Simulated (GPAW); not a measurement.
TaS2:

```
Ta S
1.0
     3.35000    0.00000    0.00000
    -1.67500    2.90119    0.00000
     0.00000    0.00000    5.86000
Ta S
1 2
Direct
  0.00000 0.00000 0.00000
  0.66667 0.33333 0.75000
  0.33333 0.66667 0.25000
```

```yaml
Program: GPAW 26.7.0
Task: relaxation of cell and atoms
Functional: PBE
Potentials_or_basis: GPAW PAW data sets (gpaw-data 1.2.1)
Cutoff: 600 eV
Basis: pw
k_mesh: 9 × 9 × 5
Occupations: fermi-dirac, width 0.05 eV
Spin: no spin polarisation
```

At the start: pressure 9.5 GPa; volume 18.98 Å³/atom.

Task: Where does the relaxation end?

Result: Over 14 steps the energy falls by 51.4 meV/atom and the volume is 21.94 Å³/atom (+15.6 %); space group P-3m1 (No. 164, to 0.05 Å).

The path:
```csv
step,energy change (eV),largest force (eV/Å),pressure (GPa),volume (Å³)
1,0.0000,1.2821,9.47,56.95
2,-0.0815,0.6707,5.29,57.87
3,-0.1207,0.0443,0.56,59.08
4,-0.1215,0.0871,0.29,59.19
5,-0.1245,0.1789,-0.32,59.57
6,-0.1293,0.2575,-0.84,60.21
7,-0.1376,0.2896,-1.02,61.30
8,-0.1464,0.2043,-0.41,62.61
9,-0.1502,0.0723,0.39,63.58
10,-0.1511,0.0241,0.60,63.97
11,-0.1524,0.0319,0.71,64.62
12,-0.1537,0.0565,0.53,65.36
13,-0.1542,0.0326,0.19,65.75
14,-0.1543,0.0091,0.03,65.82
```

Final structure:
```xyz
3
Lattice="3.3792 0.0000 0.0000 -1.6896 2.9265 0.0000 0.0000 0.0000 6.6555" Properties=species:S:1:pos:R:3 pbc="T T T"
Ta    0.0000    0.0000    0.0000
S     1.6896    0.9755    5.1201
S     0.0000    1.9510    1.5355
```

Caveat: the real-space grid changes only in steps as the cell moves; the volume moved by over 15 % at a fixed basis, so the end points are rough; this functional lacks dispersion, which binds the layers, so the pressure and a relaxed spacing across them are unreliable, and here the layers came unbound; the volume moved by +16 % from the deposited cell, more than functionals usually miss.

The PBE cell relaxation behind this (3 atoms in its input) took 5.6 min of wall time on one thread of Intel Xeon Platinum 8488C (Sapphire Rapids). The host was shared with other jobs.
